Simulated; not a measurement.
**Calculated field gradients at the nuclei for TiP2O7**

The cell is a computed structure from the Materials Project (it need not be an observed phase), atoms as given.

Space group Pa-3 (No. 205); a = 8.1327 Å.

| site | Wyckoff | site symmetry | x | y | z |
| --- | --- | --- | --- | --- | --- |
| Ti | 4a | .-3. | 0.5000 | 0.5000 | 0.0000 |
| P | 8c | .3. | 0.1113 | 0.8887 | 0.3887 |
| O13 | 24d | 1 | 0.0847 | 0.9420 | 0.2137 |
| O37 | 4b | .-3. | 0.0000 | 0.0000 | 0.5000 |

One atom of each set is listed.

All values are calculated (DFT, r2SCAN, plane waves and PAW, scalar-relativistic, 500 eV cutoff, Γ-centred 3×3×3 k-points, Fermi–Dirac smearing 0.02 eV), not measured.

V_zz is the principal component of the electric field gradient with the largest magnitude, η = (V_xx − V_yy)/V_zz and C_Q = eQV_zz/h.

Ti-47: I = 5/2, Q = 302.0 mb; 17O: I = 5/2, Q = -25.58 mb. Nuclear quadrupole moments: year-2017 set (Pyykkö).

Problem. Give the quadrupolar parameters of the distinct sites.

Solution. 

| site | atoms | first shell | V_zz (10²¹ V/m²) | η | C_Q (MHz) |
| --- | --- | --- | --- | --- | --- |
| Ti | 4 | 6 O at 1.93 Å | -0.010 | 0.00 | -0.073 |
| P | 8 | 4 O at 1.50–1.57 Å | 5.29 | 0.00 | – |
| O13 | 24 | 1 P at 1.50 Å, 1 Ti at 1.93 Å, angle 167° | 9.91 | 0.04 | -6.13 |
| O37 | 4 | 2 P at 1.57 Å, angle 180° | 15.83 | 0.00 | -9.79 |

An axis of threefold or higher order runs through Ti, P and O37, so V_zz lies along it and η is zero. At O13 V_zz points along the shorter of its two bonds, to P (within 3°).

P has no stable isotope with a ground-state quadrupole moment in the table, so no C_Q is given.

The largest force is 0.3 eV/Å, so the atoms aren't at the calculated equilibrium and relaxing them would move these values.

Cost: the run behind this (40 atoms in its input) needed 42 s (wall time) on one thread of Intel Xeon 6975P-C (Granite Rapids). Command: `dft run input.yaml --threads 1 --pin off --max-ram 2560MiB --backend cpu --events-out ev --progress --plain --runs-dir out`. The host was shared with other jobs. The program was a development build.
